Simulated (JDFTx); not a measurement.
# CsH (Fm-3m) in JDFTx: a series of runs, part 2 of 2

JDFTx 1.7.0 (patched build). Earlier steps stand in the parts before.

### 3 Relaxation of cell and atoms, SCAN

File CsH.in:

```
lattice \
    0.0000000000     3.1880000000     3.1880000000 \
    3.1880000000     0.0000000000     3.1880000000 \
    3.1880000000     3.1880000000     0.0000000000
latt-scale 1.889726124626 1.889726124626 1.889726124626
coords-type Lattice
ion Cs     0.0000000000     0.0000000000     0.0000000000 1
ion H      0.5000000000     0.5000000000     0.5000000000 1

ion-species pseudo/Cs.upf
ion-species pseudo/H.upf
elec-cutoff 40 320
elec-ex-corr mgga-x-scan mgga-c-scan
kpoint-folding 3 3 3
elec-smearing Fermi 0.0018374661
elec-n-bands 10
electronic-SCF nIterations 100 energyDiffThreshold 1e-09
electronic-minimize nIterations 30 energyDiffThreshold 1e-7
forces-output-coords Cartesian
lattice-minimize nIterations 40 energyDiffThreshold 1e-6

dump-name run.$VAR
dump End Ecomponents EigStats BandEigs Kpoints Forces Stress
```

Potentials or basis: SG15-PBE-1.2 with smoothed tails.

On the command line:

```sh
> jdftx -c 1 -i CsH.in -o CsH.out
```

What it wrote:

```text
*************** JDFTx 1.7.0 (patched build) ***************

Input parsed successfully to the following command list (including defaults):
[... the input with its defaults ...]

---------- Setting up symmetries ----------

Found 48 point-group symmetries of the bravais lattice
Found 48 space-group symmetries with basis
Applied RMS atom displacement 0 bohrs to make symmetries exact.

---------- Initializing the Grid ----------
R =
[            0      6.02445      6.02445  ]
[      6.02445            0      6.02445  ]
[      6.02445      6.02445            0  ]
unit cell volume = 437.302
G =
[  -0.521474   0.521474   0.521474  ]
[   0.521474  -0.521474   0.521474  ]
[   0.521474   0.521474  -0.521474  ]
Minimum fftbox size, Smin = [  72  72  72  ]
Chosen fftbox size, S = [  72  72  72  ]

---------- Initializing tighter grid for wavefunction operations ----------
R =
[            0      6.02445      6.02445  ]
[      6.02445            0      6.02445  ]
[      6.02445      6.02445            0  ]
unit cell volume = 437.302
G =
[  -0.521474   0.521474   0.521474  ]
[   0.521474  -0.521474   0.521474  ]
[   0.521474   0.521474  -0.521474  ]
Minimum fftbox size, Smin = [  52  52  52  ]
Chosen fftbox size, S = [  54  54  54  ]

---------- Exchange Correlation functional ----------
Initialized LibXC exchange functional 'SCAN exchange of Sun, Ruzsinszky, and Perdew'
Initialized LibXC correlation functional 'SCAN correlation of Sun, Ruzsinszky, and Perdew'

---------- Setting up pseudopotentials ----------
Width of ionic core gaussian charges (only for fluid interactions / plotting) set to 0

Reading pseudopotential file 'pseudo/Cs.upf':
  'Cs' pseudopotential, 'PBE' functional
  Generated using ONCVPSP code by D. R. Hamann
  9 valence electrons, 0 orbitals, 6 projectors, 602 radial grid points, with lMax = 2
  Core radius for overlap checks: 2.06 bohrs.

Reading pseudopotential file 'pseudo/H.upf':
  'H' pseudopotential, 'PBE' functional
  Generated using ONCVPSP code by D. R. Hamann
  1 valence electrons, 0 orbitals, 2 projectors, 602 radial grid points, with lMax = 0
  Core radius for overlap checks: 1.01 bohrs.

Initialized 2 species with 2 total atoms.

Folded 1 k-points by 3x3x3 to 27 k-points.
[... 100 lines left out ...]
        F =      -20.8088658744797499

LatticeMinimize: Iter:   0  F: -20.808865874479750  |grad|_K:  7.700e-04

-------- Electronic minimization -----------
Will mix electronic and kinetic density at each iteration.
	FillingsUpdate:  mu: +0.156901828  nElectrons: 10.000000
	FillingsUpdate:  mu: +0.156951607  nElectrons: 10.000000
SCF: Cycle:  0   F: -20.808866450621895   dF: -8.478e-08   |Residual|: 2.032e-04   |deigs|: 7.295e-06
	FillingsUpdate:  mu: +0.156953983  nElectrons: 10.000000
SCF: Cycle:  1   F: -20.808866471447189   dF: -2.083e-08   |Residual|: 1.161e-04   |deigs|: 2.281e-05
	FillingsUpdate:  mu: +0.156949410  nElectrons: 10.000000
SCF: Cycle:  2   F: -20.808866475544633   dF: -4.097e-09   |Residual|: 1.848e-05   |deigs|: 2.315e-05
	FillingsUpdate:  mu: +0.156948974  nElectrons: 10.000000
SCF: Cycle:  3   F: -20.808866475744267   dF: -1.996e-10   |Residual|: 9.801e-06   |deigs|: 6.045e-06
	FillingsUpdate:  mu: +0.156948476  nElectrons: 10.000000
SCF: Cycle:  4   F: -20.808866475771953   dF: -2.769e-11   |Residual|: 1.261e-06   |deigs|: 5.223e-06
SCF: Converged (|Delta E|<1.000000e-09 for 2 iters).
[... 132 lines left out ...]
-------- Electronic minimization -----------
Will mix electronic and kinetic density at each iteration.
	FillingsUpdate:  mu: +0.158392409  nElectrons: 10.000000
	FillingsUpdate:  mu: +0.164067711  nElectrons: 10.000000
SCF: Cycle:  0   F: -20.808691971237430   dF: -1.355e-03   |Residual|: 2.636e-02   |deigs|: 1.468e-04
	FillingsUpdate:  mu: +0.164171067  nElectrons: 10.000000
SCF: Cycle:  1   F: -20.808826079137777   dF: -1.341e-04   |Residual|: 1.508e-02   |deigs|: 2.501e-03
	FillingsUpdate:  mu: +0.164166421  nElectrons: 10.000000
[... 5 further cycles ...]
SCF: Cycle:  7   F: -20.808907034699605   dF: -8.216e-10   |Residual|: 1.218e-05   |deigs|: 3.270e-06
	FillingsUpdate:  mu: +0.163953892  nElectrons: 10.000000
SCF: Cycle:  8   F: -20.808907035238875   dF: -5.393e-10   |Residual|: 3.851e-06   |deigs|: 2.779e-06
SCF: Converged (|Delta E|<1.000000e-09 for 2 iters).

Setting wave functions to eigenvectors of Hamiltonian
# Lattice vectors:
R =
[            0      5.97365      5.97365  ]
[      5.97365            0      5.97365  ]
[      5.97365      5.97365            0  ]
unit cell volume = 426.334
[... 34 lines left out ...]
-------- Electronic minimization -----------
Will mix electronic and kinetic density at each iteration.
	FillingsUpdate:  mu: +0.163953892  nElectrons: 10.000000
	FillingsUpdate:  mu: +0.163538583  nElectrons: 10.000000
SCF: Cycle:  0   F: -20.808906056734688   dF: -7.103e-06   |Residual|: 1.887e-03   |deigs|: 7.987e-07
	FillingsUpdate:  mu: +0.163530100  nElectrons: 10.000000
SCF: Cycle:  1   F: -20.808906789416202   dF: -7.327e-07   |Residual|: 1.069e-03   |deigs|: 1.814e-04
	FillingsUpdate:  mu: +0.163526128  nElectrons: 10.000000
[... 3 further cycles ...]
SCF: Cycle:  5   F: -20.808907193214566   dF: -8.456e-10   |Residual|: 1.738e-05   |deigs|: 3.943e-06
	FillingsUpdate:  mu: +0.163544207  nElectrons: 10.000000
SCF: Cycle:  6   F: -20.808907193937618   dF: -7.231e-10   |Residual|: 5.186e-06   |deigs|: 3.560e-06
SCF: Converged (|Delta E|<1.000000e-09 for 2 iters).

Setting wave functions to eigenvectors of Hamiltonian
# Lattice vectors:
R =
[            0      5.97655      5.97655  ]
[      5.97655            0      5.97655  ]
[      5.97655      5.97655            0  ]
unit cell volume = 426.954
[... 69 lines left out ...]
# Energy components:
   Eewald =      -16.5469048569481068
       EH =        3.1431612537266429
     Eloc =      -12.9592387564521143
      Enl =        3.4055693094223489
      Exc =       -3.5713568628411116
       KE =        5.7198627190512656
-------------------------------------
     Etot =      -20.8089071940410761
       TS =        0.0000000000000001
-------------------------------------
        F =      -20.8089071940410761

LatticeMinimize: Iter:   4  F: -20.808907194041076  |grad|_K:  1.337e-06  alpha:  1.000e+00  linmin:  1.000e+00
LatticeMinimize: Converged (|Delta F|<1.000000e-06 for 2 iters).

Dumping 'run.eigStats' ...
	eMin: -0.697016 at state 0 ( [ +0.000000 +0.000000 +0.000000 ] spin 0 )
	HOMO: +0.101273 at state 1 ( [ +0.000000 +0.000000 +0.333333 ] spin 0 )
	mu  : +0.163543
	LUMO: +0.239911 at state 1 ( [ +0.000000 +0.000000 +0.333333 ] spin 0 )
	eMax: +0.420492 at state 3 ( [ +0.000000 +0.333333 -0.333333 ] spin 0 )
	HOMO-LUMO gap: +0.138638
	Optical gap  : +0.138638 at state 1 ( [ +0.000000 +0.000000 +0.333333 ] spin 0 )
Done!
[note: mu as printed may lie anywhere between the filled and the empty levels]
```

Results:

```
Free energy                            : -566.2392 eV
Relaxed volume                         : 31.63 Å³/atom
Relaxed cell                           : a = 4.473 Å, b = 4.473 Å, c = 4.473 Å, α = 60.00°, β = 60.00°, γ = 60.00°
Space group after relaxing (to 0.05 Å) : Fm-3m (No. 225)
Energy gained by relaxing              : 0.6 meV/atom
Ionic steps                            : 5
Pressure after relaxing                : 0.0 GPa
Band gap on the k mesh                 : 3.77 eV, direct
```

The path:
| step | energy change (eV) | largest force (eV/Å) | pressure (GPa) | volume (Å³) |
| --- | --- | --- | --- | --- |
| 1 | 0.0000 | 0.0000 | -0.23 | 64.80 |
| 2 | -0.0005 | 0.0000 | -0.18 | 64.45 |
| 3 | -0.0011 | 0.0000 | 0.01 | 63.18 |
| 4 | -0.0011 | 0.0000 | 0.00 | 63.27 |
| 5 | -0.0011 | 0.0000 | 0.00 | 63.27 |

Final structure:
```xyz
2
Lattice="0.0000 3.1627 3.1627 3.1627 0.0000 3.1627 3.1627 3.1627 0.0000" Properties=species:S:1:pos:R:3 pbc="T T T"
Cs    0.0000    0.0000    0.0000
H     3.1627    3.1627    3.1627
```

Caveat: the k mesh is coarse (spacing up to 0.57 Å⁻¹), so the values aren't converged; meta-GGA forces are noisy on this grid; the potentials were made for another functional, which shifts forces and pressure; spin-orbit coupling is left out, which moves the levels of the heavy elements; an odd mesh through Γ misses points on the zone boundary, where band edges often lie. SCAN opens gaps a little over a GGA but as a rule still falls short of measured ones.

### 4 Relaxation of cell and atoms, TPSS

CsH.in: that of step 3 with these lines changed.

```diff
@@ -12,3 +12,3 @@
 elec-cutoff 40 320
-elec-ex-corr mgga-x-scan mgga-c-scan
+elec-ex-corr mgga-TPSS
 kpoint-folding 3 3 3
```

On the command line:

```sh
> jdftx -c 1 -i CsH.in -o CsH.out
```

The run converged. Its results:

- Free energy: -565.9178 eV
- Relaxed volume: 32.75 Å³/atom
- Relaxed cell: a = 4.524 Å, b = 4.524 Å, c = 4.524 Å, α = 60.00°, β = 60.00°, γ = 60.00°
- Space group after relaxing (to 0.05 Å): Fm-3m (No. 225)
- Energy gained by relaxing: 0.1 meV/atom
- Ionic steps: 5
- Pressure after relaxing: 0.0 GPa
- Band gap on the k mesh: 3.91 eV, direct

Step by step:
```csv
step,energy change (eV),largest force (eV/Å),pressure (GPa),volume (Å³)
1,0.0000,0.0000,0.10,64.80
2,0.0000,0.0000,0.09,64.87
3,-0.0002,0.0000,0.00,65.47
4,-0.0002,0.0000,0.00,65.49
5,-0.0002,0.0000,0.00,65.49
```

Final structure:
```
CELL_PARAMETERS angstrom
0.00000 3.19926 3.19926
3.19926 0.00000 3.19926
3.19926 3.19926 0.00000
ATOMIC_POSITIONS crystal
Cs 0.00000 0.00000 0.00000
H 0.50000 0.50000 0.50000
```

Levels at points of the mesh, in eV from the valence-band top:
| k point | band 3 | band 4 | band 5 | band 6 | band 7 | band 8 |
| --- | --- | --- | --- | --- | --- | --- |
| (0.00, 0.00, 0.00) | -7.38 | -7.38 | -1.13 | 6.15 | 6.15 | 6.15 |

Caveat: the k mesh is coarse (spacing up to 0.57 Å⁻¹), so the values aren't converged; meta-GGA forces are noisy on this grid; with this functional the energy moves by some meV when H, Li or Be lies on a grid point; the potentials were made for another functional, which shifts forces and pressure; spin-orbit coupling is left out, which moves the levels of the heavy elements; an odd mesh through Γ misses points on the zone boundary, where band edges often lie. TPSS opens gaps a little over a GGA but as a rule still falls short of measured ones.
